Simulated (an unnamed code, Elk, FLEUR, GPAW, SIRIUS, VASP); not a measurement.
SrO: programs and potentials compared

```
Sr O
1.0
     0.00000    2.56630    2.56630
     2.56630    0.00000    2.56630
     2.56630    2.56630    0.00000
Sr O
1 1
Direct
  0.50000 0.50000 0.50000
  0.00000 0.00000 0.00000
```

Alike in all runs: task equation of state; functional PBEsol; k mesh 9 × 9 × 9; occupations fermi-dirac, width 0.05 eV; no spin polarisation; no spin-orbit coupling.

| program and potentials | plane-wave cutoff (eV) | notes | equilibrium volume (Å³/atom) | bulk modulus (GPa) |
| --- | --- | --- | --- | --- |
| VASP, PBE PAW files O, Sr_sv, 520 eV | 520 | potentials made for PBE | 16.93 | 93.4 |
| Elk, all-electron APW+lo, large basis | - | - | 16.80 | 93.6 |
| GPAW, PAW data sets generated for this functional | 800 | - | 16.92 | 93.4 |
| unnamed code, all-electron LAPW, scalar-relativistic | - | - | 16.80 | 93.9 |
| SIRIUS, PseudoDojo 0.4.1 PBEsol standard (scalar relativistic) | 1152 | - | 16.77 | 94.0 |
| FLEUR, all-electron, FLAPW | - | - | 16.80 | 93.8 |

The equilibrium volume spans 16.77 (SIRIUS, PseudoDojo 0.4.1 PBEsol standard (scalar relativistic)) to 16.93 Å³/atom (VASP, PBE PAW files O, Sr_sv, 520 eV), with all-electron results at 16.80. The bulk modulus spans 93.4 (GPAW, PAW data sets generated for this functional) to 94.0 GPa (SIRIUS, PseudoDojo 0.4.1 PBEsol standard (scalar relativistic)), with all-electron results at 93.6 to 93.9.

Differences between rows come from potentials, basis sets and numerical settings, since the functional is the same but for its coding. Runs on potential files found faulty are left out.

Wall-clock times with 2 atoms in the input, where recorded: PBEsol equation of state in the unnamed code, 49 s on one thread. The hosts were shared with other jobs. The unnamed code was a development build.
